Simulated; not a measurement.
# Random displacements in HgTe

The calculation used DFT PBEsol, scalar-relativistic, plane waves, PAW. Cutoff 420 eV, Γ-centred 6×6×4 k-points, Gaussian smearing of 0.05 eV. Spin–orbit coupling is left out, which matters for the heavy elements here. No spin polarisation. Energies are free energies at this smearing, counted from the undisturbed cell; pressure is positive in compression.

The undisturbed cell (as given, not relaxed at this level; this form isn't the usual structure):

```xyz
6
Lattice="4.6554 0.0000 0.0000 -2.3277 4.0317 0.0000 0.0000 0.0000 10.4232" Properties=species:S:1:pos:R:3 pbc="T T T"
Hg    0.7359    1.2746    0.0000
Hg   -1.5918    2.7571    6.9488
Hg    3.1837    0.0000    3.4744
Te    1.1303    1.9577    5.2116
Te   -1.1974    2.0740    1.7372
Te    2.3949    0.0000    8.6860
```

The atoms are displaced (Å, in the unstrained cell):

```
atom ux uy uz
 Hg1  -0.008   0.027  -0.022
 Hg2  -0.042   0.033  -0.058
 Hg3  -0.023   0.043   0.019
 Te4   0.006   0.032  -0.014
 Te5   0.032  -0.067   0.026
 Te6   0.034  -0.068   0.050
```

Strain (Voigt, engineering shear): (-0.0199, -0.0446, 0.0093, 0.0854, -0.0853, 0.0163).

Question: What are the energy change, the stress and the forces?

Answer: ΔE = 76.1 meV/atom; stress (xx, yy, zz, yz, xz, xy; compression positive) (-0.12, 5.13, 2.69, -4.80, 1.54, 0.87) GPa; gap on the mesh 0.33 eV.
```csv
atom,Fx (eV/Å),Fy,Fz
Hg1,0.21,-0.06,0.03
Hg2,0.75,0.36,0.79
Hg3,-0.28,-0.12,0.08
Te4,-0.57,-1.59,0.56
Te5,0.15,1.33,-1.56
Te6,-0.26,0.08,0.10
```

Cost: 1 run of about 1.5 core-minutes, on AMD EPYC 7R43 (Zen 3) (shared hosts).